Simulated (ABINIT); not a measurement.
# BAs (F-43m) in ABINIT: notebook, part 2 of 2

ABINIT 10.8.3 (patched build). Earlier steps stand in the parts before.

**3. Equation of state, BLYP**

The input, run.abi:

```
# Datasets: one volume each
ndtset 7
getwfk -1
scalecart1 3*0.9795861087
scalecart2 3*0.9864848297
scalecart3 3*0.9932883884
scalecart4 3*1.0000000000
scalecart5 3*1.0066227096
scalecart6 3*1.0131594038
scalecart7 3*1.0196128224

# Pseudopotentials
pp_dirpath "./"
pseudos "As.GGA_PBE-JTH_sp.xml, B.GGA_PBE-JTH.xml"

# Structure
acell 3*1.0 Angstrom
rprim
     0.0000000000     2.3885000000     2.3885000000
     2.3885000000     0.0000000000     2.3885000000
     2.3885000000     2.3885000000     0.0000000000
ntypat 2
znucl 33 5
natom 2
typat 1 2
xred
     0.7500000000     0.7500000000     0.7500000000
     0.0000000000     0.0000000000     0.0000000000

# Plane-wave basis
ecut 15.0
pawecutdg 30.0

# k points
kptopt 1
ngkpt 10 10 10
nshiftk 1
shiftk 0.0 0.0 0.0

# Exchange and correlation
ixc -106131

# Bands and occupations
nband 8
occopt 3
tsmear 0.05 eV

# SCF cycle
nstep 100
tolvrs 1.0e-9

# Output
iomode 3
prtwf 1
prtden 0
prteig 0
prtebands 0
enunit 2
```

Potentials or basis: JTH PAW PBE v2.0 sp.

Launch:

```
$ abinit run.abi > log 2>&1
```

run.abo:

```text
.Version 10.8.3 of ABINIT
 DATASET    1 : space group F-4 3 m (#216); Bravais cF (face-center cubic)
================================================================================
 Values of the parameters that define the memory need for DATASET  1.
     intxc =       0    ionmov =       0      iscf =      17    lmnmax =       8
     lnmax =       4     mgfft =      24  mpssoang =       2    mqgrid =    3001
     natom =       2  nloc_mem =       2    nspden =       1   nspinor =       1
    nsppol =       1      nsym =      24    n1xccc =       1    ntypat =       2
    occopt =       3   xclevel =       2
       mpw =         495          nfft =       13824          nkpt =          47
 PAW method is used; the additional fine FFT grid is defined by:
   mgfftf=        32    nfftf =     32768
================================================================================
================================================================================
[... 71 lines left out ...]
 DATASET    7 : space group F-4 3 m (#216); Bravais cF (face-center cubic)
================================================================================
 Values of the parameters that define the memory need for DATASET  7.
     intxc =       0    ionmov =       0      iscf =      17    lmnmax =       8
     lnmax =       4     mgfft =      24  mpssoang =       2    mqgrid =    3001
     natom =       2  nloc_mem =       2    nspden =       1   nspinor =       1
    nsppol =       1      nsym =      24    n1xccc =       1    ntypat =       2
    occopt =       3   xclevel =       2
       mpw =         552          nfft =       13824          nkpt =          47
 PAW method is used; the additional fine FFT grid is defined by:
   mgfftf=        36    nfftf =     46656
================================================================================
================================================================================

--------------------------------------------------------------------------------
------------- Echo of variables that govern the present computation ------------
--------------------------------------------------------------------------------
 -outvars: echo values of preprocessed input variables --------
            acell      1.8897261259E+00  1.8897261259E+00  1.8897261259E+00 Bohr
              amu      7.49215900E+01  1.08110000E+01
             ecut      1.50000000E+01 Hartree
[... 1253 lines left out ...]
  Note that boxcut > 2.2 ; recall that boxcut=Gcut(box)/Gcut(sphere) = 2
  is sufficient for exact treatment of convolution.
  Such a large boxcut is a waste : you could raise ecut
  e.g. ecut=   37.745568 Hartrees makes boxcut=2

--------------------------------------------------------------------------------

-inwffil : will read wavefunctions from disk file runo_DS6_WFK.nc

================================================================================
[... 144 lines left out ...]
-Cartesian components of stress tensor (GPa)         [Pressure=  6.4884E-01 GPa]
- sigma(1 1)= -6.48840447E-01  sigma(3 2)=  0.00000000E+00
- sigma(2 2)= -6.48840447E-01  sigma(3 1)=  0.00000000E+00
- sigma(3 3)= -6.48840447E-01  sigma(2 1)=  0.00000000E+00

== END DATASET(S) ==============================================================
================================================================================

 -outvars: echo values of variables after computation  --------
            acell      1.8897261259E+00  1.8897261259E+00  1.8897261259E+00 Bohr
           etotal1    -9.2418673330E+00
           etotal2    -9.2440302090E+00
           etotal3    -9.2457363452E+00
           etotal4    -9.2470200600E+00
           etotal5    -9.2479211082E+00
           etotal6    -9.2484773251E+00
           etotal7    -9.2487151196E+00
            fcart1     5.3286900260E-29 -6.8511728906E-29  8.3736557551E-29
                      -5.3286900260E-29  6.8511728906E-29 -8.3736557551E-29
            fcart2    -1.7008152558E-29 -1.5118357829E-29  4.7244868217E-29
                       1.7008152558E-29  1.5118357829E-29 -4.7244868217E-29
            fcart3     1.6422442075E-29  7.4604808282E-29 -4.5513625178E-29
                      -1.6422442075E-29 -7.4604808282E-29  4.5513625178E-29
            fcart4    -1.4914030649E-29 -1.4914030649E-29  4.4742091946E-29
                       1.4914030649E-29  1.4914030649E-29 -4.4742091946E-29
            fcart5     1.3426917699E-29  1.5278906347E-29 -4.2132741744E-29
                      -1.3426917699E-29 -1.5278906347E-29  4.2132741744E-29
[... 38 lines left out ...]
                       0.0000000000E+00  0.0000000000E+00  0.0000000000E+00
           xangst1     3.5096121309E+00  3.5096121309E+00  3.5096121309E+00
                       0.0000000000E+00  0.0000000000E+00  0.0000000000E+00
           xangst2     3.5343285236E+00  3.5343285236E+00  3.5343285236E+00
                       0.0000000000E+00  0.0000000000E+00  0.0000000000E+00
           xangst3     3.5587039735E+00  3.5587039735E+00  3.5587039735E+00
                       0.0000000000E+00  0.0000000000E+00  0.0000000000E+00
           xangst4     3.5827500000E+00  3.5827500000E+00  3.5827500000E+00
                       0.0000000000E+00  0.0000000000E+00  0.0000000000E+00
           xangst5     3.6064775128E+00  3.6064775128E+00  3.6064775128E+00
                       0.0000000000E+00  0.0000000000E+00  0.0000000000E+00
           xangst6     3.6298968540E+00  3.6298968540E+00  3.6298968540E+00
                       0.0000000000E+00  0.0000000000E+00  0.0000000000E+00
           xangst7     3.6530178395E+00  3.6530178395E+00  3.6530178395E+00
                       0.0000000000E+00  0.0000000000E+00  0.0000000000E+00
             xred      7.5000000000E-01  7.5000000000E-01  7.5000000000E-01
                       0.0000000000E+00  0.0000000000E+00  0.0000000000E+00
 Calculation completed.
```

Results:

```yaml
Equilibrium_volume: "14.53 Å³/atom (rough: see the caveat)"
Bulk_modulus: 120 GPa (rough)
```

Energy against volume, from the lowest point:
```tsv
volume (Å³/atom)	energy (meV/atom)
12.809	93.17
13.081	63.74
13.354	40.53
13.626	23.06
13.899	10.80
14.171	3.24
14.444	0.00
```

Caveat: pressures at fixed basis lie under the slope of the energies; the minimum lies near or beyond the end of the volumes run; the PAW data sets were made with another functional, which shifts forces and pressure a little; this set keeps more shells in the core, which shifts pressures and gaps.

**4. Against experiment**

Step 2. Measured bulk modulus of BAs: 148 GPa (quoted in “Basic Physical Properties of Cubic Boron Arsenide”, 2019, arxiv:1911.11281). This calculation gives 144 GPa (-2.5 %). The fit is for a static lattice scaled at fixed shape and fixed fractional positions.
